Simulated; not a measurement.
# CuCl2 (I4/mmm): notebook, part 2 of 2

Earlier steps stand in the parts before.

### 4 Band structure, PBEsol

input.yaml

```yaml
crystal:
  lattice:
    - [-2.254859, 2.254859, 6.859903]
    - [2.254859, -2.254859, 6.859903]
    - [2.254859, 2.254859, -6.859903]
  atoms:
    - { symbol: Cu, position: [0.0, 0.0, 0.0] }
    - { symbol: Cl, position: [0.0, 0.5, 0.5] }
    - { symbol: Cl, position: [0.5, 0.0, 0.5] }
kpoints:
  mp_grid: { grid: [8, 8, 8] }
  band_path:
    path:
      - [0.0, 0.0, 0.0]
      - [-0.5, 0.5, 0.0]
      - [-0.5, 0.5, -0.0540222707]
      - [-0.2770111353, 0.2770111353, -0.2770111353]
      - [0.0, 0.0, 0.0]
      - [0.5, 0.5, -0.5]
      - [0.2770111353, 0.7229888647, -0.7229888647]
      - [0.0, 0.5, -0.5]
    npoints: 12
scf:
  occupations: { method: fermi_dirac, width: 0.05 }
hamiltonian:
  xc: pbesol
  pseudopotentials: { kind: all_electron, datasets: crystal }
output:
  forces: true
  stress: true
  eigenvalues: true
```

Potentials or basis: all-electron PAW datasets made for the crystal.

Run with:

```
$ dft run input.yaml --threads 2 --pin off --max-ram 8192MiB --backend cpu --events-out ev --progress --plain --runs-dir out
```

Log:

```text
Warning: RAYON_NUM_THREADS=2 ignored (pool sized by the plan → 2); use --threads N
basis.fft_grid_basis auto: the FFT boxes are laid along the combinations [[1, 0, 1], [0, 1, 1], [0, 0, 1]] of the cell's own vectors, 4.510, 4.510 and 7.565 Å long. The dense box has 27×27×45 points. Along the cell's own vectors, as sized, it would have 45×45×45, 2.78 times as many. Of the 16 symmetry operations that the crystal satisfies within crystal.symmetry.tolerance (time reversal apart; of a slab, those that keep its plane) the dense box along the cell's own vectors carries 16, and the one as laid loses 12 of those. basis.fft_grid_basis: typed keeps the cell's own vectors: state it where this run's energies or levels are differenced outside the engine with another run's, or held beside a run that keeps those vectors.
hamiltonian.pseudopotentials.datasets: crystal makes datasets for this crystal and solves the spheres of its atoms anew in each pass: cutoff 300.0 eV, the density's 1200.0 eV; for an error of 0.50 meV an atom under PBE, 1.5 meV for the cell; an energy difference from a run of another recipe may be off by several times the error for the cell, under r2SCAN by more, where some 0.1 meV an atom stays at smaller errors; Cl in spheres of 1.021 Å, 7 of its electrons in bands; Cu in spheres of 1.228 Å, 11 of its electrons in bands, 8 on its site; only band paths and densities of states list, in semicore columns, the levels of the semicore shells that are solved separately: 3s of Cu, 3p of Cu
Engine: dft, x86_64-unknown-linux-gnu
Pseudopotentials: kind: all_electron
Pseudopotential: Cu, paw, valence charge 19, recommended cutoff 300 eV (normal), crystal/all_electron/pbesol/scalar/gaussian/Cu, Koelling and Harmon's equation, gaussian nucleus
Pseudopotential: Cl, paw, valence charge 7, recommended cutoff 300 eV (normal), crystal/all_electron/pbesol/scalar/gaussian/Cl, Koelling and Harmon's equation, gaussian nucleus
Functional definition: PBEsol
  exchange = pbesol_x
  correlation = pbesol_c
Crystal: 3 atoms, lattice volume = 139.514 Å³
Basis set: ecut = 300 eV, 1639 PW (Γ), FFT grids on a1+a3, a2+a3, a3, exchange–correlation on 54×54×90 points (8 copies of the dense FFT grid, shifted against one another)
Bands: 17, of which v1, the nominal top of the filled ones, is band 13 counted from 1 (12 counted from 0)
Symmetry: 16 space group operations
Space group: I4/mmm (ITA 139), of the structure as read, at distance tolerance 5.2e-5 Å
k-points: 59 of 512
Non-local potential: Cu, projectors of the file, l = 0: 1, l = 1: 1, l = 2: 2
Non-local potential: Cl, projectors of the file, l = 0: 1, l = 1: 1, l = 2: 2
PAW form: soft (Blöchl's): semilocal exchange-correlation on the pseudo side does not see the compensation charge
PAW one-centre angular grid: Cu, 590 points (default); XC on its mesh's 1887 points in the sphere
PAW one-centre angular grid: Cl, 110 points (default); XC on its mesh's 1881 points in the sphere
Initial density: superposition of atomic densities (neutral atoms: chi_scale 0, normalization atom)
Initial wavefunctions: pseudopotential atomic-orbital guess
Functional: x = pbesol(κ = 0.804, μ = 0.12345679012345678), c = pbesol(β = 0.046)
iter 1 solved again at ethr=3.94e-2 eV; its pass at ethr=1.00e-1 eV (dr2=9.85e0 eV) is discarded
SCF iter   1: F=—  HF=-70079.631481 eV  |F-HF|=—  |Δ(HF+E_count)|=         —  Δρ=7.45e-2  dr2=9.63e0  ethr=3.94e-2  ⟨swp⟩=2.1  Hψ=5684  notcnv=0
preconditioner: auto → LDOS  [metal: Δε(μ)=0.035 eV  Ē_g=9.910 eV  σ=0.050 eV  W_gap=0.17  n_scr=24 (ndim 8)  ℏωp=15.7 eV  f_vac=0.477  D(μ)=2.14/eV (n_scr^D=10)  β→1.0]
SCF iter   2: F=—  HF=-70077.623886 eV  |F-HF|=—  |Δ(HF+E_count)|=    2.01e0  Δρ=3.06e-2  dr2=1.67e0  ethr=3.85e-2  ⟨swp⟩=2.2  Hψ=2016  notcnv=0  defer=4
iter 3 solved again at ethr=5.37e-4 eV; its pass at ethr=6.68e-3 eV (dr2=1.34e-1 eV) is discarded
SCF iter   3: F=—  HF=-70077.439400 eV  |F-HF|=—  |Δ(HF+E_count)|=   1.84e-1  Δρ=8.52e-3  dr2=1.38e-1  ethr=5.37e-4  ⟨swp⟩=3.0  Hψ=5077  notcnv=0  defer=22
SCF iter   4: F=—  HF=-70077.441319 eV  |F-HF|=—  |Δ(HF+E_count)|=   1.92e-3  Δρ=9.39e-3  dr2=1.26e-1  ethr=5.37e-4  ⟨swp⟩=3.4  Hψ=2307  notcnv=0  defer=9
SCF iter   5: F=—  HF=-70077.413257 eV  |F-HF|=—  |Δ(HF+E_count)|=   2.81e-2  Δρ=4.52e-3  dr2=3.29e-2  ethr=5.03e-4  ⟨swp⟩=3.2  Hψ=2376  notcnv=0  defer=5
SCF iter   6: F=—  HF=-70077.407821 eV  |F-HF|=—  |Δ(HF+E_count)|=   5.44e-3  Δρ=5.68e-4  dr2=5.20e-4  ethr=1.32e-4  ⟨swp⟩=2.2  Hψ=1916  notcnv=0  defer=7
SCF iter   7: F=—  HF=-70077.410356 eV  |F-HF|=—  |Δ(HF+E_count)|=   2.54e-3  Δρ=1.24e-4  dr2=1.14e-5  ethr=2.08e-6  ⟨swp⟩=3.1  Hψ=2708  notcnv=0  defer=6
SCF iter   8: F=—  HF=-70077.410367 eV  |F-HF|=—  |Δ(HF+E_count)|=   1.10e-5  Δρ=8.62e-5  dr2=8.59e-6  ethr=4.58e-8  ⟨swp⟩=3.1  Hψ=2186  notcnv=0  defer=3
SCF iter   9: F=—  HF=-70077.410367 eV  |F-HF|=—  |Δ(HF+E_count)|=   5.43e-7  Δρ=4.86e-5  dr2=3.94e-6  ethr=3.44e-8  ⟨swp⟩=2.1  Hψ=1761  notcnv=0  defer=3
SCF iter  10: F=—  HF=-70077.410366 eV  |F-HF|=—  |Δ(HF+E_count)|=   5.40e-7  Δρ=1.68e-5  dr2=4.41e-7  ethr=1.58e-8  ⟨swp⟩=2.1  Hψ=1760  notcnv=0  defer=3
SCF iter  11: F=-70077.410366 eV  HF=-70077.410366 eV  |F-HF|=2.91e-11  |Δ(HF+E_count)|=   7.93e-8  Δρ=6.52e-7  dr2=3.73e-10  ethr=1.76e-9  ⟨swp⟩=2.9  Hψ=1863  notcnv=0  defer=3
SCF 1 converged in 11 iterations: F = -70077.410361 eV  dr2 = 3.73e-10
  Residual-converged pass: ⟨swp⟩=4.2  Hψ=2955  notcnv=0  max |occ|·‖R‖ = 6.4e-6 eV (tolerance 6.5e-6 eV)  dr2=7.84e-10  dr2_onsite=4.84e-10  max |Δocc| = 5.4e-10
NSCF: frozen V_eff on 85 k-points
SCF converged after 11 iterations
Free energy (F): -70077.410361 eV
Harris-Foulkes:  -70077.410361 eV  (|F-HF|=2.91e-11)
Internal energy: -70077.394061 eV  (E = F + TS)
E sigma→0 (E₀):  -70077.402211 eV
Entropy (-TS):   -0.016299 eV (-5.433 meV/atom)
Past the cutoff: the bands carry plane waves up to 1.75 times it, of which those up to 1.5 times it add -0.000466 eV an atom, each by itself; the spheres take 0.000345 eV an atom off the energy for waves past 1.75 times it
By the cutoff:   a pressure is off by up to 0.006 GPa (1.2 times the spheres' own share and the shells' term, over an atom's volume, and 0.004 GPa: a bound that held against runs at twice the plane waves)
Past the cutoffs: a stress includes 0.0008 GPa for waves and charges beyond them, in addition to the slope of what the spheres take
In the spheres:  the bands' charges fall short by 7.4e-6 e at most (sound up to 1e-3), those of shells solved beside the bands by 1.5e-8 e (sound up to 5e-4)
Fermi energy:    -1.712746 eV
--- Per-component energies (eV) ---
  E_band       = -140.675043
  E_kinetic    = 394.590533
  E_local      = -7551.273242  (includes V_loc(G=0)·N_el)
  E_nonlocal   = 77.836298
  E_hartree    = 3556.892723
  E_xc         = -207.148112
  E_vxc        = -266.308607  (∫ρ·V_xc dr)
  E_paw        = -72247.110642  (= ΣΔE_a)
  E_vpaw       = -7120.108183  (= ΣTr[D̂ρ^β])
  E_ewald      = -1311.985403
  E_smearing   = -0.016299  (= −TS)
  E_closure    = 7210.803784  (closes the sum)
  Σ components = -70077.410361   (vs F -70077.410361, Δ=0.00e0)
  The terms above E_closure are by the made datasets' own strengths, without shells solved beside the bands.
--- Forces (eV/Å), atoms counted from 1 ---
  atom   1  Cu     0.00000000     0.00000000     0.00000000
  atom   2  Cl     0.00000000    -0.00000000     0.00000000
  atom   3  Cl    -0.00000000     0.00000000     0.00000000
  max |Σ_I F_I| component: 1.03e-29 eV/Å
--- Stress (GPa, compression-positive) ---
       -1.357585       0.000000      -0.000000
        0.000000      -1.357585      -0.000000
        0.000000       0.000000      -0.008584
  P = ⅓ Tr σ = -0.9079 GPa (-9.079 kbar)
  It holds what live shells' own plane waves past their cutoff add
--- Band table (eV; the first three rows and the last of 59) ---
  k-point 0: bands = ["-16.3205", "-15.1671", "-5.5528", "-5.5528", "-4.0510", "-3.6618", "-3.3522", "-3.2506", "-3.2506", "-3.0411", "-2.6841", "-2.3826", "-2.3826", "1.3905", "4.1740"]
  k-point 1: bands = ["-16.2256", "-15.2318", "-5.8992", "-5.6102", "-4.0948", "-3.9572", "-3.4900", "-3.1541", "-3.0773", "-3.0046", "-2.5517", "-2.4894", "-2.0586", "2.0621", "4.4398"]
  k-point 2: bands = ["-15.9793", "-15.3809", "-6.6697", "-5.7712", "-4.7428", "-4.1582", "-3.8488", "-2.8982", "-2.6687", "-2.6021", "-2.5196", "-2.2357", "-1.2849", "3.4803", "4.8221"]
  k-point 58: bands = ["-16.3204", "-15.1672", "-5.5531", "-5.5531", "-4.0685", "-3.6618", "-3.3523", "-3.2504", "-3.2504", "-3.0385", "-2.6815", "-2.3826", "-2.3826", "1.4515", "4.5247"]
```

Run time: 24 s. Hardware: 2 threads of Intel Xeon Platinum 8488C (Sapphire Rapids), shared host; peak memory 0.9 GiB.

Results:

| Item | Value |
| --- | --- |
| Free energy | -70077.4104 eV |
| Pressure | -0.9 GPa |
| Band gap along the path | none (metal or under the smearing width) |

Levels at the corners of the path, in eV from the Fermi level:
```tsv
point	band 11	band 12	band 13	band 14	band 15	band 16
Γ	-0.97	-0.67	-0.67	3.10	5.89	7.97
X	-0.30	0.23	1.97	5.28	8.21	8.41
Y	-0.31	0.17	1.85	5.35	7.88	8.35
S	-0.57	-0.41	-0.34	6.45	6.45	8.07
Γ	-0.97	-0.67	-0.67	3.10	5.89	7.97
Z	-0.97	-0.67	-0.67	3.16	6.24	7.34
S1	-0.57	-0.41	-0.34	6.45	6.45	8.07
N	-0.57	-0.41	-0.33	6.48	6.54	8.13
```

Caveat: an odd number of electrons without spin polarisation forces a metal; a magnetic or distorted state may lie lower; the run has no spin polarisation; semilocal functionals often make such compounds metallic where correlation or magnetic order opens a gap, which also shifts bond lengths.

### 5 Band structure, PBEsol

input.yaml: that of step 4 with these lines changed.

```diff
@@ -26,3 +26,6 @@
   xc: pbesol
-  pseudopotentials: { kind: all_electron, datasets: crystal }
+  pseudopotentials:
+    kind: all_electron
+    lapw: { basis_error: 0.002 }
+    dirac_shells: { Cl: ["2p"], Cu: ["2p"] }
 output:
```

Potentials or basis: all-electron LAPW, inner shells corrected to Dirac's equation.

Run with:

```
$ dft run input.yaml --threads 2 --pin off --max-ram 8192MiB --backend cpu --events-out ev --progress --plain --runs-dir out
```

Run time: 33 s. Hardware: 2 threads of Intel Xeon Platinum 8488C (Sapphire Rapids), shared host; peak memory 0.68 GiB.

Results (log left out):

```yaml
Free_energy: -70078.7346 eV
Pressure: -0.9 GPa
Band_gap_along_the_path: none (metal or under the smearing width)
```

Stress tensor (GPa, compression positive):
```
-1.35  0.00  0.00
 0.00 -1.35  0.00
 0.00  0.00 -0.01
```

Levels at the corners of the path, in eV from the Fermi level:
```tsv
point	band 23	band 24	band 25	band 26	band 27	band 28
Γ	-0.97	-0.67	-0.67	3.10	5.89	7.97
X	-0.30	0.23	1.97	5.28	8.21	8.41
Y	-0.31	0.17	1.85	5.35	7.88	8.35
S	-0.57	-0.41	-0.34	6.45	6.45	8.07
Γ	-0.97	-0.67	-0.67	3.10	5.89	7.97
Z	-0.97	-0.67	-0.67	3.16	6.24	7.34
S1	-0.57	-0.41	-0.34	6.45	6.45	8.07
N	-0.57	-0.40	-0.33	6.48	6.54	8.13
```

Caveat: an odd number of electrons without spin polarisation forces a metal; a magnetic or distorted state may lie lower; the run has no spin polarisation; semilocal functionals often make such compounds metallic where correlation or magnetic order opens a gap, which also shifts bond lengths.

### 6 Summary

```csv
potentials or basis,cutoff (eV),basis error allowed,pressure (GPa)
"all-electron LAPW, scalar-relativistic",286,0.002 eV/atom,-0.9
"all-electron LAPW, non-relativistic",286,0.002 eV/atom,-0.5
all-electron PAW datasets made for the crystal,300,-,-0.9
"all-electron LAPW, inner shells corrected to Dirac's equation",286,0.002 eV/atom,-0.9
```

Alike in all rows: task band structure; level PBEsol; no spin polarisation; cell as given; k mesh 8 × 8 × 8; smearing fermi-dirac 0.05 eV.

Caveats: an odd number of electrons without spin polarisation forces a metal; a magnetic or distorted state may lie lower; the run has no spin polarisation; semilocal functionals often make such compounds metallic where correlation or magnetic order opens a gap, which also shifts bond lengths.

Compare energies only between runs with the same functional and basis.
